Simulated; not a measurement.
H interstitial in AlAs

Theory: DFT PBE, scalar-relativistic, plane waves, PAW. Settings: 420 eV cutoff, 2×2×2 k-mesh, shifted by half a step, Gaussian smearing of 0.01 eV, collinear spin in charge 0 alone.

Host crystal, relaxed:

```
Al As
1.0
     4.04165    0.00000    0.00000
    -2.02083    3.50017    0.00000
     0.00000    0.00000    6.64117
Al As
2 2
Direct
  0.33333 0.66667 0.00070
  0.66667 0.33333 0.50070
  0.33333 0.66667 0.37530
  0.66667 0.33333 0.87530
```

Supercell of 48 atoms, rows in host cell vectors: -2 -2 1; 2 0 1; 0 2 1. Atoms relax at the host's cell, keeping the symmetry that the supercell leaves at the site. The cell is small, so energies carry finite-size errors of tenths of an eV. The host's Kohn–Sham gap is 1.70 eV. Atoms are taken from and returned to the elements' standard states. Charged cells are corrected for image charges with the computed static dielectric tensor (mean 11.5) and aligned with the host's potential at far atoms (alignment terms reach 0.04 eV). No band-filling term is added, and the Fermi level counts from the host's valence band top.

Defect: H interstitial at (0.000, 0.000, 0.179) of the host cell.

Q: What is the formation energy of the neutral defect?

A: 1.89 eV.

Q: Does the neutral defect carry a moment, and how do its surroundings relax?

A: It changes the cell's moment by 1.00 μB. The nearest neighbours before are 3 Al at 2.62 Å, 3 As at 2.67 Å, 3 As at 3.08 Å; after relaxation the atoms near the site are 3 Al at 2.26 Å, 3 As at 2.67 Å; the largest move is 0.86 Å.

Q: Charges +1, 0, -1 were computed. Which is stable where in the gap?

A: Among the charges computed the stable one is +1 at the valence band top, changing to -1 at 0.08 eV. Other sites of the defect weren't tried. Levels between neighbouring charges: (+1/0) 0.12 eV, (0/-1) 0.04 eV.

Timing: 7 of the runs behind this took 1.9 s to 16 min of wall time each (median 35 s), on 1 to 4 threads of AMD EPYC 7R43 (Zen 3) or Arm Neoverse V1 (where recorded). Among them: PBE single point (48 atoms), 35 s on 4 threads; PBE relaxation (3 runs, 49 atoms), 3.5 to 16 min each on 4 threads. Launch command of the longest: `dft run input.yaml --threads 4 --pin off --max-ram 10240MiB --backend cpu --events-out ev --progress --plain --runs-dir out`. This isn't a like-for-like benchmark. Some machines were shared, so the times are rough. The program was a development build.
